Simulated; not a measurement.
# Te2Mo: a relaxation

The task is a relaxation on Te2Mo. The structure is shown as the input types it.

Method: DFT, PBEsol, PAW with the program's default frozen-core files, scalar-relativistic; relaxation of atoms.

1 further run of the same task is left out (it didn't finish).

**Experimental background.**

Refinement of the X-ray pair distribution function of a ground, Te-flux-grown powder at 300 K gives a = 3.5186 Å and c = 13.9631 Å [11]. The smallest, indirect gap was measured in three ways on crystals grown by chemical vapour transport: 0.83 ± 0.05 eV from the threshold voltages of ionic-liquid-gated flakes at 270 K, 0.88 ± 0.05 eV from the extrapolated optical absorption edge at room temperature, and 0.96 ± 0.02 eV from tunnelling band onsets at 77 K [3]. The errors stand for band tails, the unknown energy of the phonon involved and sample-to-sample scatter, respectively [3]. Cooling widens the gap, which may explain part of the higher tunnelling value. Ellipsometry on exfoliated multilayers places the A exciton at 1.062 eV [10]; this is a bound state, so it lies below the direct quasiparticle gap. At 1550 nm the refractive index is about 4.84 in-plane and 3.3 out-of-plane [10], the latter being harder to determine by this technique. Photoemission from bulk-like flakes at 30–40 K gives a valence-band splitting at K of 252 meV, larger than in the monolayer and bilayer [8]. The splitting contains both spin-orbit and interlayer coupling, so a scalar-relativistic calculation is no match for it. The hole mass fitted at K along Γ–K is 1.56 m₀, about 2.5 times the value calculated in the same paper [8]; it depends on the fit range and should be used with caution.

Room-temperature Raman spectra of commercial crystals show E₂g² at 26.9, E₁g at 119.6 (edge plane only), A₁g at 173.3 and E₂g¹ at 234.0 cm⁻¹ with 632.8 nm excitation [1]. With 488 nm excitation, A₁g is at 174.47 cm⁻¹ and the high-frequency in-plane mode, there labelled E₂g², at 235.80 cm⁻¹ [2]; the two sets thus differ by 1–2 cm⁻¹. Bands at 143.3, 183.4, 201.7 and 207.4 cm⁻¹ are assigned to second-order processes at M [1] and are not zone-centre frequencies. The silent bulk modes B₂g (40.3 cm⁻¹), E₂u (117.2 cm⁻¹) and B₁u (168.9 cm⁻¹) are derived from a force-constant fit to N-layer Raman data [4]. The infrared-active E₁u mode appears at 235 cm⁻¹ in absorption spectra taken under pressure [5]. Resistivity indicates metallization at 15 GPa [6]. Muon spin rotation finds a local field that saturates at 200 mT at low temperature, read as long-range magnetic order below about 40 K [11]. A later study concludes that the host has no intrinsic magnetic order and that the signal comes from a magnetic muonium state [7]; on that reading the field does not describe the undisturbed crystal. In a few-layer film on sapphire with Te:Mo = 1.91, the Mo 3d₅/₂ and 3d₃/₂ binding energies are 227.8 and 230.9 eV, and those of Te 3d₅/₂ and 3d₃/₂ are 572.4 and 582.8 eV [9]. The separation of the two 3d₅/₂ levels, 344.7 eV [9], does not depend on the energy reference and is the safer quantity to compare.

Sources

[1] "Polarization analysis of first- and second-order Raman scattering from MoTe$_2$ single crystal" (2016, arXiv:1612.06218)
[2] "MBE growth of 2H-MoTe2 and 1T'-MoTe2 on 3D substrates" (2017, arXiv:1705.00651)
[3] "Surface transport and band gap structure of exfoliated 2H-MoTe$_2$ crystals" (2014, arXiv:1407.1219)
[4] "Unified description of the optical phonon modes in $N$-layer MoTe$_2$" (2015, arXiv:1509.02823)
[5] "Broadband infrared study of pressure-tunable Fano resonance and metallization transition in 2H-MoTe2" (2022, doi:10.1038/s41598-022-22089-0)
[6] "Superconductivity in Weyl Semimetal Candidate MoTe2" (2015, arXiv:1508.03502)
[7] "Hydrogen-impurity induced unconventional magnetism in semiconducting molybdenum ditelluride" (2022, arXiv:2206.03051)
[8] "Direct Measurement of the Electronic Structure and band gap nature of atomic-layer-thick 2H-MoTe2" (2020, arXiv:2001.05894)
[9] "Structural and Electrical Properties of MoTe$_2$ and MoSe$_2$ Grown by Molecular Beam Epitaxy" (2016, arXiv:1603.02656)
[10] "Optical Constants of Several Multilayer Transition Metal Dichalcogenides Measured by Spectroscopic Ellipsometry in the 300–1700 nm Range: High Index, Anisotropy, and Hyperbolicity" (2022, doi:10.1021/acsphotonics.2c00433)
[11] "Magnetism in Semiconducting Molybdenum Dichalcogenides" (2017, arXiv:1711.05392)

The runs below aren't set against these values.

### 1 The starting structure

It takes space group P6_3/mmc (No. 194, hexagonal). The conventional cell has a = 2.767 Å, b = 2.767 Å, c = 11.094 Å, α = 90.00°, β = 90.00°, γ = 120.00°. Te (site symmetry 3m) is surrounded by 3 Mo at 2.14 Å. Mo (site symmetry -6m2) has 6 Te at 2.14 Å as nearest neighbours.

Structure file:

```
CELL_PARAMETERS angstrom
2.76712 0.00000 0.00000
-1.38356 2.39640 0.00000
0.00000 0.00000 11.09433
ATOMIC_POSITIONS crystal
Te 0.33333 0.66667 0.62115
Te 0.66667 0.33333 0.12115
Te 0.33333 0.66667 0.87885
Te 0.66667 0.33333 0.37885
Mo 0.33333 0.66667 0.25000
Mo 0.66667 0.33333 0.75000
```

### 2 The run

input.yaml

```yaml
crystal:
  lattice:
    - [2.76711875, 0.0, 0.0]
    - [-1.38355937, 2.39639513, 0.0]
    - [0.0, 0.0, 11.09432869]
  atoms:
    - { symbol: Te, position: [0.333333333333, 0.666666666667, 0.62114640908] }
    - { symbol: Te, position: [0.666666666667, 0.333333333333, 0.12114640908] }
    - { symbol: Te, position: [0.333333333333, 0.666666666667, 0.87885359092] }
    - { symbol: Te, position: [0.666666666667, 0.333333333333, 0.37885359092] }
    - { symbol: Mo, position: [0.333333333333, 0.666666666667, 0.25] }
    - { symbol: Mo, position: [0.666666666667, 0.333333333333, 0.75] }
kpoints:
  mp_grid: { grid: [6, 6, 2] }
scf:
  occupations: { method: fixed }
  max_iter: 50
hamiltonian:
  xc: pbesol
  pseudopotentials: { kind: paw }
relax:
  f_tol: 0.002
  max_steps: 80
output:
  forces: true
  stress: true
```

Run with:

```console
$ dft run input.yaml --threads 2 --pin off --max-ram 6144MiB --backend cpu --events-out ev --progress --plain --runs-dir out
```

Q: Will this input give a usable result? If not, why, and what should change?

This run ends as converged, with warnings (band overlap at count, metallic iterate, stress scf threshold loose). It gives a pressure of 233 GPa and a force component of 25.6 eV/Å at the first step, which is large; a structure far from rest gives such values too, whatever the setting.

The structure was scaled down until the atoms press into each other. The shortest distance in the input is 2.14 Å, between atoms 2 (Te) and 5 (Mo).

Remedy: use the intended lattice or bond lengths.

Of two timed runs behind this (inputs of 6 atoms), the shorter took 7 s of wall time and the longer 12 s, on 2 threads of Arm Neoverse V1. Of these: PBEsol relaxation, 12 s. The machines were shared, and the program was a development build.
